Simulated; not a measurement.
A plane-wave DFT run (scalar-relativistic PAW potentials unless the input names others): input and command.

```yaml
crystal:
  lattice:
    - [3.947471908, 0.0, 0.0]
    - [0.0, 3.947471908, 0.0]
    - [0.0, 0.0, 7.4226760573]
  atoms:
    - { symbol: Pb, position: [0.5, 0.0, 0.2073165745] }
    - { symbol: Pb, position: [0.0, 0.5, 0.7926834255] }
    - { symbol: Cl, position: [0.5, 0.0, 0.6444083504] }
    - { symbol: Cl, position: [0.0, 0.5, 0.3555916496] }
    - { symbol: F, position: [0.0, 0.0, 0.0] }
    - { symbol: F, position: [0.5, 0.5, 0.0] }
basis:
  ecutwfc: 420
kpoints:
  mp_grid: { grid: [6, 6, 4] }
hamiltonian:
  xc: pbe
  dispersion: d3bj
scf:
  occupations: { method: gaussian, width: 0.02 }
  max_iter: 100
output:
  forces: true
  eigenvalues: true
  stress: true
relax:
  adjacent_minimum: "off"
  f_tol: 0.008
  max_steps: 40
  cell: { stress_tol: 0.015, fix: [a, b, gamma] }
accuracy: [1, 2]
```

```bash
dft run input.yaml --threads 1 --pin off --max-ram 2560MiB --backend cpu --events-out ev --progress --plain --runs-dir out
```

Task: Will this input run?

Result: The program refuses it, because of a value of the wrong type (accuracy: not typed → [1, 2]). Without that key it is accepted.

Abridged log:
```
Error: YAML parse error: error: line 32 column 11: expected string scalar
  --> <input>:32:11
   |
30 |   max_steps: 40
31 |   cell: { stress_tol: 0.015, fix: [a, b, gamma] }
32 | accuracy: [1, 2]
   |           ^ expected string scalar
```